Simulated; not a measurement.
The system is SrCo2As2.

```
Sr As Co
1.0
    -1.99076    1.99076    5.72436
     1.99076   -1.99076    5.72436
     1.99076    1.99076   -5.72436
Sr As Co
1 2 2
Cartesian
  0.0000 0.0000 0.0000
  0.0000 0.0000 7.4262
  0.0000 0.0000 4.0226
  1.9908 0.0000 2.8622
  0.0000 1.9908 2.8622
```

The cell is a database's computed one.

```yaml
Program: an electronic-structure code
Task: relaxation of cell and atoms
Functional: revPBE
Dispersion: D3(BJ)
Potentials_or_basis: built-in PAW
Cutoff: "420 eV (not typed: the program's choice for these potentials)"
k_mesh: 9 × 9 × 9
Occupations: fermi-dirac, width 0.05 eV
Spin: collinear spin, ferromagnetic start
Starting_moments: "[0.0, 0.0, 0.0, 2.0, 2.0] μB"
```

At the start: volume 18.15 Å³/atom.

Question: Where does the relaxation end?

Answer: It ends after 5 steps and the volume is 17.08 Å³/atom (-5.9 %); space group I4/mmm (No. 139, to 0.05 Å); moment 1.02 μB per cell.

The path:
```csv
step,energy change (eV),largest force (eV/Å),volume (Å³)
1,0.0000,0.6270,90.75
2,-0.0949,0.1850,83.66
3,-0.1056,0.0212,85.55
4,-0.1058,0.0027,85.41
5,-0.1043,0.0028,85.41
```

Final structure:
```cif
data_structure
_symmetry_space_group_name_H-M 'P 1'
_symmetry_Int_Tables_number 1
_cell_length_a 6.1946
_cell_length_b 6.1946
_cell_length_c 6.1946
_cell_angle_alpha 143.037
_cell_angle_beta 143.037
_cell_angle_gamma 53.269
_cell_volume 85.41
loop_
_atom_site_label
_atom_site_type_symbol
_atom_site_fract_x
_atom_site_fract_y
_atom_site_fract_z
_atom_site_occupancy
Sr1 Sr 0.00000 0.00000 0.00000 1
As1 As 0.64050 0.64050 0.00000 1
As2 As 0.35950 0.35950 0.00000 1
Co1 Co 0.25000 0.75000 0.50000 1
Co2 Co 0.75000 0.25000 0.50000 1
```

Caveat: the plane-wave basis is chosen anew once the cell has moved, so the energies of steps on either side of that aren't comparable; the PAW data sets come from PBE, with cores solved anew for the run's functional, which leaves a small shift of forces and pressure.

The revPBE+D3(BJ) cell relaxation behind this (5 atoms in its input) took 66 s on 2 threads of Intel Xeon 6975P-C (Granite Rapids), with a peak memory of 0.8 GiB. Command: `dft run input.yaml --threads 2 --pin off --max-ram 5632MiB --backend cpu --events-out ev --progress --plain --runs-dir out`. The host was shared with other jobs. The program was a development build.
